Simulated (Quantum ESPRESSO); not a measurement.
TaRu: equation of state with LDA

The system is TaRu.

```
CELL_PARAMETERS angstrom
3.18700 0.00000 0.00000
0.00000 3.18700 0.00000
0.00000 0.00000 3.18700
ATOMIC_POSITIONS crystal
Ta 0.50000 0.50000 0.50000
Ru 0.00000 0.00000 0.00000
```

```json
{"Program": "Quantum ESPRESSO 7.5", "Task": "equation of state", "Functional": "LDA", "Potentials or basis": "GBRV 1.5 LDA", "Cutoff": "762 eV", "Density cutoff": "6095 eV", "k mesh": "8 × 8 × 8", "Occupations": "fermi-dirac, width 0.05 eV", "Spin": "no spin polarisation"}
```

The equilibrium volume is 15.19 Å³/atom (rough: see the caveat) and the bulk modulus is 286 GPa (rough).

Energy against volume, from the lowest point:
```
volume (Å³/atom)  energy (meV/atom)
          15.214               0.00
          15.538               6.86
          15.861              24.62
          16.185              52.06
          16.509              88.26
          16.833             132.19
          17.156             183.03
```

All runs of the series together: 93 s on 2 threads of Arm Neoverse V2, on a shared host.

Caveat: the minimum lies near or beyond the end of the volumes run. The run has no spin-orbit coupling, so splittings on Ta are missing.
